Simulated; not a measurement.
# InSe (R3m): settings compared, part 2 of 2

### Step 4. Relaxation of cell and atoms, revPBE

Input file input.yaml:

```yaml
crystal:
  lattice:
    - [2.0, 1.1547005384, 8.44]
    - [-2.0, 1.1547005384, 8.44]
    - [0.0, -2.3094010768, 8.44]
  atoms:
    - { symbol: In, position: [0.8886, 0.8886, 0.8886] }
    - { symbol: In, position: [0.0, 0.0, 0.0] }
    - { symbol: Se, position: [0.1719, 0.1719, 0.1719] }
    - { symbol: Se, position: [0.3835, 0.3835, 0.3835] }
hamiltonian:
  xc: revpbe
  pseudopotentials: { kind: paw }
kpoints:
  mp_grid: { grid: [8, 8, 8] }
scf:
  occupations: { method: fermi_dirac, width: 0.05 }
output:
  forces: true
  stress: true
  eigenvalues: true
  write_density: true
  write_potential: true
  elf: true
  volumetric_format: npy
relax:
  f_tol: 0.01
  max_steps: 40
  cell: { stress_tol: 0.05 }
```

Launch:

```bash
> dft run input.yaml --threads 2 --pin off --max-ram 5632MiB --backend cpu --events-out ev --progress --plain --runs-dir out
```

Run time: 5.8 min. Hardware: 2 threads of Intel Xeon Platinum 8259CL at 2.50GHz (Skylake/Cascade Lake), shared host; peak memory 0.68 GiB.

The run converged. Its results:

```
Free energy                            : -22156.6985 eV
Relaxed volume                         : 39.82 Å³/atom
Relaxed cell                           : a = 11.027 Å, b = 11.027 Å, c = 11.027 Å, α = 21.60°, β = 21.60°, γ = 21.60°
Space group after relaxing (to 0.05 Å) : R3m (No. 160)
Energy gained by relaxing              : 56.2 meV/atom
Ionic steps                            : 16
Pressure after relaxing                : 0.0 GPa
Band gap on the k mesh                 : 1.16 eV, indirect (least direct gap 1.19 eV)
```

The path:
```tsv
step	energy change (eV)	largest force (eV/Å)	volume (Å³)
1	0.0000	0.3926	116.95
2	-0.1561	0.3007	134.52
3	-0.1776	0.1793	136.73
4	-0.1950	0.1335	138.60
5	-0.2037	0.0456	143.14
6	-0.2046	0.0056	143.39
7	-0.2046	0.0007	143.88
8	-0.2134	0.0024	143.88
9	-0.2171	0.0122	146.61
10	-0.2199	0.0233	149.73
11	-0.2213	0.0060	152.11
12	-0.2228	0.0137	158.08
13	-0.2228	0.0019	158.61
14	-0.2227	0.0011	159.57
15	-0.2227	0.0002	159.28
16	-0.2250	0.0008	159.28
```

Final structure:
```
In Se
1.0
     2.06662    1.19316   10.76592
    -2.06662    1.19316   10.76592
     0.00000   -2.38633   10.76592
In Se
2 2
Direct
  0.90020 0.90020 0.90020
  0.98847 0.98847 0.98847
  0.19430 0.19430 0.19430
  0.36104 0.36104 0.36104
```

Levels at points of the mesh, in eV from the valence-band top:
| k point | band 26 | band 27 | band 28 | band 29 | band 30 | band 31 | band 32 | band 33 |
| --- | --- | --- | --- | --- | --- | --- | --- | --- |
| (0.00, 0.00, 0.00) | -0.74 | -0.67 | -0.67 | -0.21 | 1.34 | 2.47 | 4.70 | 4.70 |
| (0.00, 0.00, -0.50) | -1.68 | -1.57 | -1.52 | -0.96 | 2.05 | 2.21 | 4.16 | 4.38 |
| (0.00, -0.50, -0.50) | -1.68 | -1.59 | -1.52 | -0.95 | 2.02 | 2.24 | 4.10 | 4.39 |
| (-0.50, -0.50, -0.50) | -0.74 | -0.67 | -0.67 | -0.03 | 1.16 | 2.50 | 4.70 | 4.70 |

Caveat: the volume moved by over 15 %; the plane-wave basis is chosen anew once the cell has moved, so the energies of steps on either side of that aren't comparable; spin-orbit coupling is left out, which moves the levels of the heavy elements; the PAW data sets come from PBE, with cores solved anew for the run's functional, which leaves a small shift of forces and pressure. revPBE gives volumes clearly too large for solids.

### Step 5. Relaxation of cell and atoms, r2SCAN

Edit input.yaml of step 4 so:

```diff
@@ -11,3 +11,3 @@
 hamiltonian:
-  xc: revpbe
+  xc: r2scan
   pseudopotentials: { kind: paw }
@@ -21,6 +21,2 @@
   eigenvalues: true
-  write_density: true
-  write_potential: true
-  elf: true
-  volumetric_format: npy
 relax:
```

Potentials or basis: built-in PAW.

Launch:

```bash
> dft run input.yaml --threads 2 --pin off --max-ram 5632MiB --backend cpu --events-out ev --progress --plain --runs-dir out
```

Output:

```text
Warning: RAYON_NUM_THREADS=2 ignored (pool sized by the plan → 2); use --threads N
basis.fft_grid_basis auto: the FFT boxes are laid along the combinations [[1, 0, -1], [0, 1, -1], [0, 0, 1]] of the cell's own vectors, 4.000, 4.000 and 8.750 Å long. The dense box has 30×30×64 points. Along the cell's own vectors, as sized, it would have 64×64×64, 4.55 times as many. Of the 6 symmetry operations that the crystal satisfies within crystal.symmetry.tolerance (time reversal apart; of a slab, those that keep its plane) the dense box along the cell's own vectors carries 6, and the one as laid loses 4 of those. basis.fft_grid_basis: typed keeps the cell's own vectors: state it where this run's energies or levels are differenced outside the engine with another run's, or held beside a run that keeps those vectors.
Engine: dft, x86_64-unknown-linux-gnu
Pseudopotentials: kind: paw
Pseudopotential: In, paw, valence charge 13, recommended cutoff 500 eV (meta_gga), In.paw
Pseudopotential: Se, paw, valence charge 16, recommended cutoff 500 eV (meta_gga), Se.paw
Functional definition: r2SCAN
  parameter k0 = 0.174
[... 141 lines left out ...]
  k-point 64: bands = ["-41.7848", "-41.7848", "-41.7838", "-41.7838", "-41.7522", "-41.7522", "-41.7518", "-41.7518", "-41.7394", "-41.7391", "-8.9017", "-8.7104", "-8.7104", "-8.6248", "-8.6248", "-8.6095", "-8.6095", "-8.4223", "-8.4223", "-8.4145", "-7.2943", "-7.2928", "0.3624", "2.2995", "4.9996", "4.9996", "5.1748", "5.1748", "6.3248", "7.2426", "8.9327", "10.9802", "10.9802", "12.4236", "12.4236"]
--- Relaxed structure (5 steps of the walk, 4 accepted, 1 SCFs on fresh bases) ---
  F+E_penalty+E_count = -22182.61611785 eV   max|allowed force component| = 5.011e-3 eV/Å   (the final SCF, on the basis selected at the relaxed cell)
  cell:  # Å, volume = 122.9541 Å³
    - [2.0219989538103422, 1.1674016402835437, 8.681417346891449]
    - [-2.0219989538103422, 1.1674016402835437, 8.681417346891449]
    - [-5.235349812932258e-36, -2.3348032805670855, 8.681417346891449]
  atoms:
    - { symbol: In, position: [0.8906202098260251, 0.8906202098260251, 0.890620209826025] }
    - { symbol: In, position: [-0.0019476386702137257, -0.0019476386702137257, -0.001947638670213728] }
    - { symbol: Se, position: [0.17565456793260417, 0.17565456793260417, 0.1756545679326042] }
    - { symbol: Se, position: [0.3796728609115845, 0.3796728609115845, 0.3796728609115845] }
```

Wall time 2.8 min (2 threads of Intel Xeon Platinum 8259CL at 2.50GHz (Skylake/Cascade Lake), shared host); peak memory 0.81 GiB.

Results:

```yaml
Free_energy: -22182.6161 eV
Relaxed_volume: 30.74 Å³/atom
Relaxed_cell: a = 8.990 Å, b = 8.990 Å, c = 8.990 Å, α = 26.00°, β = 26.00°, γ = 26.00°
Space_group_after_relaxing_to_0.05_Å: R3m (No. 160)
Energy_gained_by_relaxing: 5.9 meV/atom
Ionic_steps: 5
Pressure_after_relaxing: 0.0 GPa
Largest_force_after_relaxing: 0.005 eV/Å
Band_gap_on_the_k_mesh: 0.92 eV, direct
```

Forces in eV/Å, atoms in the order of the input:
```
In   0.000  0.000  0.004
In   0.000  0.000 -0.005
Se   0.000  0.000 -0.003
Se   0.000  0.000  0.004
```

The path:
```
step  energy change (eV)  largest force (eV/Å)  volume (Å³)
   1              0.0000                0.2389       116.95
   2             -0.0224                0.0233       122.17
   3             -0.0229                0.0053       122.47
   4             -0.0232                0.0050       122.95
   5             -0.0237                0.0050       122.95
```

Final structure:
```
In Se
1.0
     2.02200    1.16740    8.68142
    -2.02200    1.16740    8.68142
     0.00000   -2.33480    8.68142
In Se
2 2
Direct
  0.89062 0.89062 0.89062
  0.99805 0.99805 0.99805
  0.17565 0.17565 0.17565
  0.37967 0.37967 0.37967
```

Levels at points of the mesh, in eV from the valence-band top:
| k point | band 26 | band 27 | band 28 | band 29 | band 30 | band 31 | band 32 | band 33 |
| --- | --- | --- | --- | --- | --- | --- | --- | --- |
| (0.00, 0.00, 0.00) | -1.25 | -1.23 | -1.23 | -1.23 | 1.88 | 2.57 | 4.71 | 4.71 |
| (0.00, 0.00, -0.50) | -2.26 | -2.24 | -2.20 | -1.61 | 1.67 | 2.29 | 4.14 | 4.41 |
| (0.00, -0.50, -0.50) | -2.45 | -2.42 | -2.07 | -1.46 | 1.70 | 2.26 | 3.84 | 4.16 |
| (-0.50, -0.50, -0.50) | -1.33 | -1.15 | -1.15 | 0.00 | 0.92 | 2.61 | 4.66 | 4.66 |

Caveat: the plane-wave basis is chosen anew once the cell has moved, so the energies of steps on either side of that aren't comparable; spin-orbit coupling is left out, which moves the levels of the heavy elements; the PAW data sets come from PBE, with cores solved anew for the run's functional, which leaves a small shift of forces and pressure. r2SCAN opens gaps a little over a GGA but as a rule still falls short of measured ones.

### Step 6. Summary

| level | cutoff (eV) | gap on the mesh (eV) | pressure (GPa) | relaxed volume (Å³/atom) | largest force (eV/Å) |
| --- | --- | --- | --- | --- | --- |
| PBEsol | 420 | 0.37 | 0.0 | 29.33 | - |
| RPBE | 420 | 1.06 | 0.0 | 39.10 | 0.01 |
| revPBE | 420 | 1.16 | 0.0 | 39.82 | - |
| r2SCAN | 500 | 0.92 | 0.0 | 30.74 | 0.01 |

Alike in all rows: task relaxation of cell and atoms; potentials or basis built-in PAW; no spin polarisation; cell relaxed; k mesh 8 × 8 × 8; smearing fermi-dirac 0.05 eV.

Caveats: the plane-wave basis is chosen anew once the cell has moved, so the energies of steps on either side of that aren't comparable; spin-orbit coupling is left out, which moves the levels of the heavy elements; the PAW data sets come from PBE, with cores solved anew for the run's functional, which leaves a small shift of forces and pressure; the volume moved by over 15 % (some runs).

Absolute energies hang on the potentials; compare differences alone.
